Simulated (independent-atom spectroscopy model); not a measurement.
HgMoO₄: photoelectron survey

Material: HgMoO₄, density 7.35 g/cm³ (from a cell in the Crystallography Open Database). Simulated without chemical shifts from Dirac-Slater cross sections, dipole angular factors and TPP-2M paths; analyser transmission is flat. The TPP-2M gap parameter is set to 0, which shortens the paths if the solid is an insulator. At this photon energy non-dipole terms are ignored and TPP-2M is extrapolated. Listed are full shells bound by more than 14 eV, with kinetic energy above 150 eV and area above 1 % of the strongest (a doublet is listed only if both partners pass the cuts on binding and kinetic energy, and then whole if its stronger partner passes 1 %); Auger lines and the 2s levels of N, O and F are left out, and shallow levels are bands in real solids.

Conditions: photon energy 5414.7 eV, 90° between source and analyser.

| binding energy (eV) | assignment | relative intensity |
| --- | --- | --- |
| 35.5 | Mo 4p3/2 | 1.9 |
| 37.6 | Mo 4p1/2 | 1.0 |
| 63.2 | Mo 4s | 1.9 |
| 64.5 | Hg 5p3/2 | 5.5 |
| 83.1 | Hg 5p1/2 | 3.0 |
| 99.9 | Hg 4f7/2 | 4.7 |
| 104.0 | Hg 4f5/2 | 3.8 |
| 127.0 | Hg 5s | 2.9 |
| 227.9 | Mo 3d5/2 | 2.7 |
| 231.1 | Mo 3d3/2 | 1.9 |
| 358.8 | Hg 4d5/2 | 27.0 |
| 378.2 | Hg 4d3/2 | 20.4 |
| 394.0 | Mo 3p3/2 | 12.5 |
| 411.6 | Mo 3p1/2 | 6.8 |
| 506.3 | Mo 3s | 10.2 |
| 532.0 | O 1s | 13.2 |
| 576.6 | Hg 4p3/2 | 28.7 |
| 680.2 | Hg 4p1/2 | 14.7 |
| 802.2 | Hg 4s | 12.1 |
| 2295.0 | Hg 3d5/2 | 100.0 |
| 2385.0 | Hg 3d3/2 | 72.7 |
| 2520.0 | Mo 2p3/2 | 57.9 |
| 2625.0 | Mo 2p1/2 | 30.9 |
| 2847.0 | Hg 3p3/2 | 70.0 |
| 2866.0 | Mo 2s | 31.7 |
| 3279.0 | Hg 3p1/2 | 29.1 |
| 3562.0 | Hg 3s | 19.1 |

Q: How do the shares of the listed intensity compare with the atomic fractions?

A: Hg: 70.6 % of the intensity, 16.7 % of the atoms; Mo: 27.2 % of the intensity, 16.7 % of the atoms; O: 2.2 % of the intensity, 66.7 % of the atoms. Subshell cross sections and mean free paths differ from peak to peak.
